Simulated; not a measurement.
# Rb2PdC2 (P1): convergence with wavefunction cutoff

Aim: find how far wavefunction cutoff must go before the results for Rb2PdC2 settle, at PBEsol. This setting moves, with any that are tied to it; all else stays.

Everything below comes from runs of the program. Logs are shortened: lines on timing, memory, paths and dates and some standing lists are left out, and cuts for length are marked.

### 1 The cell of the first run

The typed cell holds 5 atoms: a = 5.358 Å, b = 5.358 Å, c = 5.289 Å, α = 90.00°, β = 90.00°, γ = 120.00°.

The cell isn't the ideal one: atoms moved at random, drawn with an rms of 0.05 Å.

### 2 With wavefunction cutoff 200 eV

Input file input.yaml:

```yaml
crystal:
  lattice:
    - [5.3581, 0.0, 0.0]
    - [-2.67905, 4.640250716, 0.0]
    - [0.0, 0.0, 5.2888]
  atoms:
    - { symbol: Pd, position: [0.008775, 0.011818, 0.006537] }
    - { symbol: Rb, position: [0.666603, 0.340659, 0.715667] }
    - { symbol: Rb, position: [0.328893, 0.655143, 0.273526] }
    - { symbol: C, position: [0.004074, -4.5e-05, 0.615299] }
    - { symbol: C, position: [-0.000891, -0.001415, 0.374574] }
hamiltonian:
  xc: pbesol
  pseudopotentials: { kind: paw }
kpoints:
  mp_grid: { grid: [4, 4, 4] }
scf:
  occupations: { method: gaussian, width: 0.1 }
output:
  forces: true
  stress: true
  eigenvalues: true
basis:
  ecutwfc: "200 eV"
```

Potentials or basis: built-in PAW.

On the command line:

```console
dft run input.yaml --threads 2 --pin off --max-ram 5632MiB --backend cpu --events-out ev --progress --plain --runs-dir out
```

Run time: 2.1 s. Hardware: 2 threads of Arm Neoverse V2, shared host; peak memory 0.33 GiB.

What came out:

- Free energy: -13818.8430 eV
- Pressure: -0.8 GPa
- Largest force: 1.896 eV/Å
- Band gap on the k mesh: 1.69 eV, indirect (least direct gap 1.73 eV)

### 3 With wavefunction cutoff 250 eV

input.yaml, as its differences from that of step 2:

```diff
@@ -23,2 +23,2 @@
 basis:
-  ecutwfc: "200 eV"
+  ecutwfc: "250 eV"
```

Potentials or basis: built-in PAW.

On the command line:

```console
dft run input.yaml --threads 2 --pin off --max-ram 5632MiB --backend cpu --events-out ev --progress --plain --runs-dir out
```

It took 2.7 s on 2 threads of Arm Neoverse V2, shared host; peak memory 0.36 GiB.

Results:

```
Free energy            : -13830.7021 eV
Pressure               : -0.7 GPa
Largest force          : 1.215 eV/Å
Band gap on the k mesh : 1.55 eV, indirect (least direct gap 1.56 eV)
```

### 4 With wavefunction cutoff 300 eV

input.yaml, as its differences from that of step 3:

```diff
@@ -23,2 +23,2 @@
 basis:
-  ecutwfc: "250 eV"
+  ecutwfc: "300 eV"
```

On the command line:

```console
dft run input.yaml --threads 2 --pin off --max-ram 5632MiB --backend cpu --events-out ev --progress --plain --runs-dir out
```

Run time: 3.5 s. Hardware: 2 threads of Arm Neoverse V2, shared host; peak memory 0.32 GiB.

What came out:

* Free energy: -13833.0548 eV
* Pressure: -0.7 GPa
* Largest force: 1.150 eV/Å
* Band gap on the k mesh: 1.53 eV, direct

### 5 With wavefunction cutoff 350 eV

input.yaml, as its differences from that of step 4:

```diff
@@ -23,2 +23,2 @@
 basis:
-  ecutwfc: "300 eV"
+  ecutwfc: "350 eV"
```

On the command line:

```console
dft run input.yaml --threads 2 --pin off --max-ram 5632MiB --backend cpu --events-out ev --progress --plain --runs-dir out
```

Wall time 4.1 s (2 threads of Arm Neoverse V2, shared host); peak memory 0.36 GiB.

Results:

- Free energy: -13833.4715 eV
- Pressure: -0.8 GPa
- Largest force: 1.180 eV/Å
- Band gap on the k mesh: 1.52 eV, direct

### 6 With wavefunction cutoff 400 eV

input.yaml, as its differences from that of step 5:

```diff
@@ -23,2 +23,2 @@
 basis:
-  ecutwfc: "350 eV"
+  ecutwfc: "400 eV"
```

Potentials or basis: built-in PAW.

On the command line:

```console
dft run input.yaml --threads 2 --pin off --max-ram 5632MiB --backend cpu --events-out ev --progress --plain --runs-dir out
```

It took 4.5 s on 2 threads of Arm Neoverse V2, shared host; peak memory 0.37 GiB.

It converged, with:

- Free energy: -13833.5395 eV
- Pressure: -0.8 GPa
- Largest force: 1.187 eV/Å
- Band gap on the k mesh: 1.52 eV, direct

### 7 With wavefunction cutoff 450 eV

input.yaml, as its differences from that of step 6:

```diff
@@ -23,2 +23,2 @@
 basis:
-  ecutwfc: "400 eV"
+  ecutwfc: "450 eV"
```

On the command line:

```console
dft run input.yaml --threads 2 --pin off --max-ram 5632MiB --backend cpu --events-out ev --progress --plain --runs-dir out
```

It took 5.6 s on 2 threads of Arm Neoverse V2, shared host; peak memory 0.4 GiB.

It converged, with:

| Property | Result |
| --- | --- |
| Free energy | -13833.5516 eV |
| Pressure | -0.8 GPa |
| Largest force | 1.188 eV/Å |
| Band gap on the k mesh | 1.52 eV, direct |

### 8 With wavefunction cutoff 500 eV

input.yaml, as its differences from that of step 7:

```diff
@@ -23,2 +23,2 @@
 basis:
-  ecutwfc: "450 eV"
+  ecutwfc: "500 eV"
```

On the command line:

```console
dft run input.yaml --threads 2 --pin off --max-ram 5632MiB --backend cpu --events-out ev --progress --plain --runs-dir out
```

Run time: 6.5 s. Hardware: 2 threads of Arm Neoverse V2, shared host; peak memory 0.42 GiB.

It converged, with:

| Property | Result |
| --- | --- |
| Free energy | -13833.5541 eV |
| Pressure | -0.8 GPa |
| Largest force | 1.188 eV/Å |
| Band gap on the k mesh | 1.52 eV, direct |

### 9 With wavefunction cutoff 600 eV

input.yaml, as its differences from that of step 8:

```diff
@@ -23,2 +23,2 @@
 basis:
-  ecutwfc: "500 eV"
+  ecutwfc: "600 eV"
```

Potentials or basis: built-in PAW.

On the command line:

```console
dft run input.yaml --threads 2 --pin off --max-ram 5632MiB --backend cpu --events-out ev --progress --plain --runs-dir out
```

It took 7.1 s on 2 threads of Arm Neoverse V2, shared host; peak memory 0.49 GiB.

It converged, with:

```
Free energy            : -13833.5553 eV
Pressure               : -0.8 GPa
Largest force          : 1.188 eV/Å
Band gap on the k mesh : 1.52 eV, direct
```

### 10 With wavefunction cutoff 800 eV

input.yaml, as its differences from that of step 9:

```diff
@@ -23,2 +23,2 @@
 basis:
-  ecutwfc: "600 eV"
+  ecutwfc: "800 eV"
```

Potentials or basis: built-in PAW.

On the command line:

```console
dft run input.yaml --threads 2 --pin off --max-ram 5632MiB --backend cpu --events-out ev --progress --plain --runs-dir out
```

The program printed:

```text
Warning: RAYON_NUM_THREADS=2 ignored (pool sized by the plan → 2); use --threads N
Engine: dft, aarch64-unknown-linux-gnu
Pseudopotentials: kind: paw
Pseudopotential: Pd, paw, valence charge 18, recommended cutoff 420 eV (normal), Pd.paw
Pseudopotential: Rb, paw, valence charge 9, recommended cutoff 420 eV (normal), Rb.paw
Pseudopotential: C, paw, valence charge 4, recommended cutoff 420 eV (normal), C.paw
Functional definition: PBEsol
  exchange = pbesol_x
  correlation = pbesol_c
Crystal: 5 atoms, lattice volume = 131.495 Å³
Basis set: ecut = 800 eV, 6817 PW (Γ), exchange–correlation on 100×100×100 points (8 copies of the dense FFT grid, shifted against one another)
Bands: 27, of which v1, the nominal top of the filled ones, is band 22 counted from 1 (21 counted from 0)
Symmetry: 1 space group operations
Space group: P1 (ITA 1), of the structure as read, at distance tolerance 5.1e-5 Å
k-points: 36 of 64 (time reversal used)
Non-local potential: Pd, projectors of the file, l = 0: 2, l = 1: 2, l = 2: 2, l = 3: 1
Non-local potential: Rb, projectors of the file, l = 0: 3, l = 1: 2, l = 2: 2
Non-local potential: C, projectors of the file, l = 0: 2, l = 1: 2, l = 2: 1
PAW form: soft (Blöchl's): semilocal exchange-correlation on the pseudo side does not see the compensation charge
PAW frozen core: Pd, regenerated for the run's functional, and the local potential with it (the file was generated under x = pbe(κ = 0.804, μ = 0.2195149727645171), c = pbe(β = 0.06672455060314922))
PAW frozen core: Rb, regenerated for the run's functional, and the local potential with it (the file was generated under x = pbe(κ = 0.804, μ = 0.2195149727645171), c = pbe(β = 0.06672455060314922))
PAW frozen core: C, regenerated for the run's functional, and the local potential with it (the file was generated under x = pbe(κ = 0.804, μ = 0.2195149727645171), c = pbe(β = 0.06672455060314922))
PAW one-centre angular grid: Pd, 590 points (default); XC on 64 Gauss nodes
PAW one-centre angular grid: Rb, 110 points (default); XC on 64 Gauss nodes
PAW one-centre angular grid: C, 110 points (default); XC on 64 Gauss nodes
Initial density: superposition of atomic densities (neutral atoms: chi_scale 0, normalization atom), corrected by the library's trained network
Initial wavefunctions: pseudopotential atomic-orbital guess
Functional: x = pbesol(κ = 0.804, μ = 0.12345679012345678), c = pbesol(β = 0.046)
SCF iter   1: F=—  HF=-13833.567903 eV  |F-HF|=—  |Δ(HF+E_count)|=         —  Δρ=5.26e-3  dr2=5.48e-2  ethr=1.77e-3  ⟨swp⟩=6.2  Hψ=4564  notcnv=0
preconditioner: auto → Resta (q_TF=auto, 2.273 Å⁻¹)  ε∞=4.3  [insulator: Δε(μ)=1.393 eV  Ē_g=10.014 eV  σ=0.100 eV  W_gap=1.00  n_scr=20 (ndim 8)  ℏωp=18.3 eV  f_vac=0.126  D(μ)=0.00/eV (n_scr^D=0)  ε∞_Penn≈4.3]
SCF iter   2: F=—  HF=-13833.557903 eV  |F-HF|=—  |Δ(HF+E_count)|=   1.00e-2  Δρ=2.17e-3  dr2=7.42e-3  ethr=1.25e-4  ⟨swp⟩=2.0  Hψ=1801  notcnv=0  defer=9
SCF iter   3: F=—  HF=-13833.557063 eV  |F-HF|=—  |Δ(HF+E_count)|=   8.39e-4  Δρ=1.00e-3  dr2=1.98e-3  ethr=1.69e-5  ⟨swp⟩=2.0  Hψ=1397  notcnv=0
automatic band count: iteration 3 solves 26 bands in place of 27: the levels show a gap, and the empty bands left out lie too high to hold charge; the band table lists the bands solved (type scf.n_extra_bands for more)
SCF iter   4: F=—  HF=-13833.556911 eV  |F-HF|=—  |Δ(HF+E_count)|=   1.52e-4  Δρ=3.78e-4  dr2=1.81e-4  ethr=4.50e-6  ⟨swp⟩=2.0  Hψ=1147  notcnv=0
SCF iter   5: F=—  HF=-13833.556993 eV  |F-HF|=—  |Δ(HF+E_count)|=   8.16e-5  Δρ=7.71e-5  dr2=1.31e-5  ethr=4.12e-7  ⟨swp⟩=2.9  Hψ=1707  notcnv=0
SCF iter   6: F=—  HF=-13833.556871 eV  |F-HF|=—  |Δ(HF+E_count)|=   1.22e-4  Δρ=3.90e-5  dr2=2.82e-6  ethr=2.98e-8  ⟨swp⟩=2.0  Hψ=1503  notcnv=0
SCF iter   7: F=—  HF=-13833.556872 eV  |F-HF|=—  |Δ(HF+E_count)|=   1.47e-6  Δρ=2.25e-5  dr2=8.72e-7  ethr=6.42e-9  ⟨swp⟩=2.0  Hψ=1510  notcnv=0
SCF iter   8: F=-13833.556873 eV  HF=-13833.556873 eV  |F-HF|=9.74e-8  |Δ(HF+E_count)|=   1.37e-7  Δρ=4.57e-6  dr2=3.33e-8  ethr=2.27e-10  ⟨swp⟩=5.1  Hψ=4784  notcnv=0
SCF 1 converged in 8 iterations: F = -13833.556873 eV  dr2 = 3.33e-8
SCF converged after 8 iterations
Free energy (F): -13833.556873 eV
Harris-Foulkes:  -13833.556873 eV  (|F-HF|=9.74e-8)
Internal energy: -13833.556873 eV  (E = F + TS)
E sigma→0 (E₀):  -13833.556873 eV
Fermi energy:    6.070860 eV
--- Per-component energies (eV) ---
  E_band       = -527.927106
  E_kinetic    = 1073.949124
  E_local      = -4965.268131  (includes V_loc(G=0)·N_el)
  E_nonlocal   = 623.320056
  E_hartree    = 1879.809914
  E_xc         = -519.919125
  E_vxc        = -600.015238  (∫ρ·V_xc dr)
  E_paw        = -9013.651505  (= ΣΔE_a)
  E_vpaw       = -419.533678  (= ΣTr[D̂ρ^β])
  E_aug_tail   = 0.000013  (compensation charges beyond the density's cutoff)
  E_ewald      = -2912.389285
  E_core_change = 0.592067  (= ΣΔE_core)
  E_smearing   = -0.000000  (= −TS)
  E_closure    = -0.000000  (closes the sum)
  Σ components = -13833.556873   (vs F -13833.556873, Δ=0.00e0)
--- Forces (eV/Å), atoms counted from 1 ---
  atom   1  Pd    -0.04292395    -0.35047855    -1.13403622
  atom   2  Rb     0.06320823    -0.06000560     0.03022911
  atom   3  Rb    -0.01557639     0.14182149     0.01143479
  atom   4  C     -0.07866772     0.15369568     0.44698432
  atom   5  C      0.07395126     0.11493865     0.64525635
  max |Σ_I F_I| component: 1.32e-4 eV/Å
--- Stress (GPa, compression-positive) ---
       -0.420909       0.059970      -0.001027
        0.059970      -0.244870      -0.050595
       -0.001027      -0.050595      -1.826667
  P = ⅓ Tr σ = -0.8308 GPa (-8.308 kbar)
--- Band table (eV; the first three rows and the last of 36) ---
  k-point 0: bands = ["-77.7214", "-43.7915", "-43.3422", "-43.3337", "-21.4338", "-21.3527", "-7.6586", "-5.7620", "-5.6642", "-5.6154", "-5.4192", "-5.4052", "-5.3826", "0.1926", "0.7563", "2.9033", "2.9186", "3.4717", "3.4801", "3.9032", "4.1879", "4.1927", "8.9845", "9.1191", "10.2366", "10.2990"]
  k-point 1: bands = ["-77.7214", "-43.7916", "-43.3422", "-43.3337", "-21.4256", "-21.3604", "-7.6032", "-5.7273", "-5.6304", "-5.5894", "-5.4806", "-5.4358", "-5.4157", "-1.0075", "2.2434", "2.3248", "2.3666", "4.0289", "4.1742", "4.1796", "4.4424", "4.4500", "8.6025", "8.6715", "8.9480", "9.6748"]
  k-point 2: bands = ["-77.7214", "-43.7916", "-43.3422", "-43.3337", "-21.4146", "-21.3708", "-7.5451", "-5.6300", "-5.6150", "-5.5777", "-5.5442", "-5.4758", "-5.4658", "-1.5674", "2.0485", "2.0546", "3.2682", "4.1220", "4.1766", "4.1804", "5.2834", "5.3013", "7.6107", "7.6431", "9.0130", "9.7815"]
  k-point 35: bands = ["-77.7214", "-43.7916", "-43.3422", "-43.3337", "-21.4008", "-21.3810", "-7.6338", "-5.8465", "-5.7296", "-5.6247", "-5.4368", "-5.3653", "-5.3078", "-1.4606", "1.9642", "2.1887", "3.4402", "4.1431", "4.2143", "4.5091", "5.2845", "5.3076", "6.8252", "8.0716", "9.9537", "10.0214"]
```

Wall time 11 s (2 threads of Arm Neoverse V2, shared host); peak memory 0.6 GiB.

What came out:

| Item | Value |
| --- | --- |
| Free energy | -13833.5569 eV |
| Pressure | -0.8 GPa |
| Largest force | 1.188 eV/Å |
| Band gap on the k mesh | 1.52 eV, direct |

### 11 The series at a glance

| wavefunction cutoff | energy less the tightest run, at zero smearing (meV/atom) | pressure (GPa) | largest force (eV/Å) | gap on the mesh (eV) | SCF cycles | CPU time (s) | peak memory (GiB) |
| --- | --- | --- | --- | --- | --- | --- | --- |
| 200 eV | 2942.77 | -0.84 | 1.896 | 1.692 | 9 | 4.1 | 0.33 |
| 250 eV | 570.95 | -0.74 | 1.215 | 1.545 | 9 | 5.2 | 0.36 |
| 300 eV | 100.41 | -0.69 | 1.150 | 1.530 | 8 | 6.7 | 0.32 |
| 350 eV | 17.08 | -0.79 | 1.180 | 1.520 | 8 | 8 | 0.36 |
| 400 eV | 3.46 | -0.82 | 1.187 | 1.518 | 8 | 8.8 | 0.37 |
| 450 eV | 1.06 | -0.83 | 1.188 | 1.518 | 8 | 11 | 0.4 |
| 500 eV | 0.56 | -0.83 | 1.188 | 1.518 | 8 | 13 | 0.42 |
| 600 eV | 0.32 | -0.83 | 1.188 | 1.518 | 8 | 14 | 0.49 |
| 800 eV | 0.00 | -0.83 | 1.188 | 1.518 | 8 | 22 | 0.6 |

Against the tightest run, the energy stays within 1 meV/atom from 500 eV on; the pressure stays within 0.1 GPa from 350 eV on; the largest force stays within 0.005 eV/Å from 400 eV on; the gap on the mesh stays within 0.01 eV from 350 eV on. The tightest run that finished is the yardstick and may itself not be fully converged.

Caveats: the PAW data sets come from PBE, with cores solved anew for the run's functional, which leaves a small shift of forces and pressure.
